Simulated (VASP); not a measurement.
**Cu3Pt under changes of volume**

One of the cells (13.022 Å³/atom); the others are scaled copies at fixed shape and fractional positions:

```xyz
4
Lattice="3.7346 0.0000 0.0000 0.0000 3.7346 0.0000 0.0000 0.0000 3.7346" Properties=species:S:1:pos:R:3 pbc="T T T"
Pt    0.0000    0.0000    0.0000
Cu    1.8673    1.8673    0.0000
Cu    1.8673    0.0000    1.8673
Cu    0.0000    1.8673    1.8673
```

```yaml
Program: VASP 6.6.1
Functional: PBEsol
Potentials_or_basis: VASP PAW PBE potentials, release 64 (Pt, Cu)
Cutoff: 520 eV
k_mesh: 7 × 7 × 7
Occupations: fermi-dirac, width 0.05 eV
Spin: no spin polarisation
```

```tsv
volume (Å³/atom)	energy over the lowest point (meV/atom)	pressure (GPa)
12.000	6.78	6.4
12.256	0.00	1.9
12.511	0.08	-2.1
13.022	17.61	-8.8
13.277	33.71	-11.5
13.532	?	?
```

What does the run at 13.532 Å³/atom give?

Energy over the lowest point 53.92 meV/atom; pressure -14.0 GPa.

Worked out: A Birch-Murnaghan fit of order 3 (a polynomial in V^(-2/3)) to the other rows has its minimum at 12.38 Å³/atom with B0 = V·E''(V) = 195 GPa and B' = 5.0. It gives 53.94 meV/atom at 13.532 Å³/atom, against the run's 53.92, and -dE/dV = -13.9 GPa, against -14.0.

Energies are extrapolated to zero smearing.

Caveats: the PAW data sets were made with another functional, which shifts forces and pressure a little.

Cost: 6 timed runs behind this (PBEsol equation of state; inputs of 4 atoms) needed 29 to 33 s of wall time each (median 30 s), on one MPI rank of Intel Xeon Platinum 8488C (Sapphire Rapids). Launch command: `mpirun -np 1 vasp_std > vasp.out`. The hosts were shared with other jobs, which can slow a run.
